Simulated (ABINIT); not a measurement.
YSb:

```
CELL_PARAMETERS angstrom
0.00000 3.09500 3.09500
3.09500 0.00000 3.09500
3.09500 3.09500 0.00000
ATOMIC_POSITIONS crystal
Sb 0.00000 0.00000 0.00000
Y 0.50000 0.50000 0.50000
```

Program: ABINIT 10.8.3 (patched build). Alike in all runs: no spin polarisation; cell as given; smearing fermi-dirac 0.05 eV. Hardware: 1 thread of Arm Neoverse V2, on a shared host.

Task: Order these runs on this cell by their wall time, lowest first.
A. task band structure; level r2SCAN; potentials or basis JTH PAW PBE v2.0; k mesh 8 × 8 × 8; cutoff (eV) 490; fine-grid cutoff 979.61 eV; mesh quality not flagged
B. task single point; level r2SCAN; potentials or basis JTH PAW PBE v2.0; k mesh 5 × 5 × 5; cutoff (eV) 490; fine-grid cutoff 979.61 eV; mesh quality not flagged
C. task band structure; level LDA-PZ; potentials or basis JTH PAW LDA v2.0; k mesh 8 × 8 × 8; cutoff (eV) 408; fine-grid cutoff 816.342 eV; mesh quality not flagged
D. task single point; level LDA; potentials or basis JTH PAW LDA v2.0; k mesh 3 × 3 × 3; cutoff (eV) 408; fine-grid cutoff 816.342 eV; mesh quality coarse

Result: D (3.1 s), B (30 s), C (67 s), A (220 s).

Caveats: some runs use coarse meshes.

Runs at the PBE level aren't shown here.
